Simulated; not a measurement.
**An elastic constant from a strain scan in AlGaN$_{2}$**

These are results of DFT r2SCAN, scalar-relativistic, plane waves, PAW, not measurements. Settings: plane waves to 500 eV, k-mesh 8×8×6 (Γ-centred), cold smearing 0.2 eV. No spin polarisation. Energies are free energies at this smearing, counted from the undisturbed cell; pressure is positive in compression.

The undisturbed cell (as given, not relaxed at this level; it stands at -0.4 GPa, and it needn't be the usual structure):

```
CELL_PARAMETERS angstrom
3.14088 0.00000 0.00000
0.00000 3.14088 0.00000
0.00000 0.00000 4.42384
ATOMIC_POSITIONS crystal
Al 0.50000 0.50000 0.50000
Ga 0.00000 0.00000 0.00000
N 0.50000 0.00000 0.73826
N 0.00000 0.50000 0.26174
```

The cell is strained by ε times the Voigt pattern (0, 0, 0, 1, 0, 0) (xx, yy, zz, yz, xz, xy; engineering shear) with fractional coordinates fixed. The cell holds 4 atoms in V0 = 43.64 Å³. The stress column is τ = (1/V0) dE/dε, got from the stress tensor σ (compression positive) at each point as −det(1 + εP) σ : P(1 + εP)⁻¹, with P the pattern as a tensor.

| ε | ΔE (meV/atom) | τ (GPa) |
| --- | --- | --- |
| -0.0350 | 8.924 | -7.499 |
| -0.0300 | 6.553 | -6.423 |
| -0.0250 | 4.549 | -5.349 |
| -0.0200 | 2.911 | -4.277 |
| -0.0150 | 1.636 | -3.207 |
| -0.0100 | 0.727 | -2.137 |
| -0.0050 | 0.181 | -1.068 |
| 0.0000 | 0.000 | 0.000 |
| 0.0050 | 0.181 | 1.068 |
| 0.0100 | 0.727 | 2.137 |
| 0.0150 | 1.636 | 3.207 |
| 0.0200 | 2.911 | 4.277 |
| 0.0250 | 4.549 | 5.349 |
| 0.0300 | 6.553 | 6.423 |
| 0.0350 | 8.924 | 7.499 |
| 0.0400 | ? | ? |

**Question.** Which combination of elastic constants does this scan measure, and how large is it?

**Answer.** For small ε, τ = τ0 + Kε with K = pᵀCp, which for this pattern is C44 in the Cartesian frame shown. The parabola through τ at ε = -0.0050, 0 and 0.0050 has slope K = 214 GPa at zero. The energies per cell, E = NΔE, of the same two points give K = 2[E(ε₊)/ε₊ − E(ε₋)/ε₋]/[(ε₊ − ε₋)V0] = 212 GPa, in agreement. These are clamped-ion values.

**Question.** Predict the withheld row at ε = 0.0400 from the harmonic law, and compare.

**Answer.** ΔE = V0(τ0 ε + Kε²/2)/N = 11.640 meV/atom and τ = 8.55 GPa. The calculation gives 11.660 meV/atom and 8.58 GPa, a miss of 0.2 % of the harmonic energy, so the harmonic law still holds here.

Forces appear on the atoms along this scan, and letting them relax would lower the energy and soften the response.

Cost: 9 runs of about 3.8 core-minutes in all, on Intel Xeon Platinum 8375C (Ice Lake) (shared hosts).